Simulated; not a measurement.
**YN: pressure against volume**

YN, P6_3/mmc, a = 4.028 Å, c = 4.916 Å. This isn't the usual stable structure of the compound. The program: PBE, PAW, 420 eV, Γ-centred 9×9×6 mesh on 4 atoms, Gaussian smearing 0.02 eV; no spin polarisation. Shape and atoms are relaxed at each volume; pressure is positive in compression.

| V (Å³/atom) | P (GPa) |
| --- | --- |
| 15.194 | 21.41 |
| 15.712 | 14.75 |
| 16.230 | 9.05 |
| 16.748 | 4.16 |
| 17.266 | -0.03 |
| 17.784 | ? |
| 18.302 | -6.71 |
| 18.992 | -10.15 |

**Question.** Take V0 = 17.266 Å³/atom, count pressures from its P0 = -0.03 GPa, fit the third-order Birch–Murnaghan form to the other rows, and predict the missing pressure.

**Answer.** With the Eulerian strain f = ½[(V0/V)^(2/3) − 1] and y = (P − P0)/[3f(1 + 2f)^(5/2)], the form is the line y = B0 + 1.5 B0 (B0′ − 4) f. Rows (f, y): 0.04448, 129.8; 0.03245, 129.7; 0.02106, 129.6; 0.01026, 129.4; -0.01905, 128.8; -0.03077, 128.5. Means f = 0.009738, y = 129.30; Σ(Δf)² = 0.004321, ΣΔfΔy = 0.07670; the slope is their ratio. y = 129.1 + 17.75 f GPa, so B0 = 129.1 GPa and B0′ = 4 + 2 × (17.75)/(3 × 129.1) = 4.09. At V = 17.784, f = -0.00976, y = 128.93 and P = -3.62 GPa. The run gave -3.62 GPa, the same to the digits shown.

Wall-clock times with 4 atoms in the input, where recorded: PBE fixed-volume relaxation (7 runs), 8.3 to 12 s each; PBE cell relaxation, 17 s. They ran on one thread of Arm Neoverse V2. Each time covers all that its run computed. The hosts were shared, so the times are rough. The program was a development build.
